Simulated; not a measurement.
Structure: a 4-atom cell of ZnCdSe2 (P-4m2) from a materials database, at its r2SCAN minimum. Zn is surrounded by 4 Se at 2.47 Å; Cd is surrounded by 4 Se at 2.64 Å; Se is surrounded by 2 Zn at 2.47 Å and 2 Cd at 2.64 Å.

Space group P-4m2 (No. 115). a = 4.150 Å, b = 4.150 Å, c = 5.957 Å, α = 90.00°, β = 90.00°, γ = 90.00°

| atom | site | symmetry | x | y | z |
| --- | --- | --- | --- | --- | --- |
| Zn | 1c | -4m2 | 0.5000 | 0.5000 | 0.5000 |
| Cd | 1a | -4m2 | 0.0000 | 0.0000 | 0.0000 |
| Se | 2g | 2mm. | 0.0000 | 0.5000 | 0.7262 |

The questions ask for values computed with a PAW code on this geometry. The values are computed, non-magnetic, and not measurements.

Question: Is there a gap with PBE, and of what kind?

Answer: The PBE gap is direct at Γ: 0.79 eV.

Question: What does LDA give for the gap (6×6×4 mesh)?

Answer: With LDA the gap is 0.52 eV and direct, at Γ. The gap differs by -0.27 eV from PBE's.

Question: How does the gap change from PBE to PBE+SOC (6×6×4)?

Answer: PBE+SOC gives a direct gap of 0.67 eV at Γ. The gap differs by -0.12 eV from PBE's.

Question: Estimate the gap with r2SCANh on 4×4×4.

Answer: The r2SCANh gap is direct at Γ: 1.87 eV. The gap differs by +1.08 eV from PBE's.

Question: How does the gap change from PBE to PBE0 (4×4×4)?

Answer: With PBE0 the gap is 2.43 eV and direct, at Γ. The gap differs by +1.64 eV from PBE's.

Question: Order these levels by the gap that they give, smallest first.
A. r2SCAN0
B. LDA
C. r2SCAN
D. HSE06
E. DDH-PBE0
F. PBE0
G. r2SCANh
H. PBE

Answer: B (0.52 eV), H (0.79 eV), C (1.30 eV), E (1.63 eV), D (1.81 eV), G (1.87 eV), F (2.43 eV), A (2.75 eV).

Question: Roughly how does the cost of the PBE+SOC run (6×6×4) compare with r2SCAN's (6×6×4)?

Answer: About 2.7 times as much (40 core-seconds against 14 core-seconds, on 2 threads of Intel(R) Xeon(R) 6975P-C (Granite Rapids), with other jobs on the host).

Question: Relaxed again with PBEsol, is the cell stable at the zone centre, and where do its optical modes lie?

Answer: The zone-centre optical frequencies run from 52 to 202 cm⁻¹, none imaginary (the rest of the zone wasn't tested). With the long-range field the highest mode reaches 225 cm⁻¹. By the program's warning the force constants, and with them frequencies and ε⁰, aren't converged on this mesh.

Question: How do the levels compare, in gap and in cost?

Answer: r2SCAN covers 51 % of the step from PBE to HSE06, while HSE06 needs about 10 times r2SCAN's cost (on a coarser mesh). Spin-orbit coupling moves the least or the direct gap by up to 0.12 eV, so it has to be included where a tenth of an eV counts. Among these functionals the gap stays direct.

Only the levels marked +SOC include spin-orbit coupling.

The meshes of the hybrids are coarse, so their gaps aren't converged to the digits shown.

Set aside, since their points miss a band edge that the other levels read or their mesh is too coarse: HSE06+SOC.
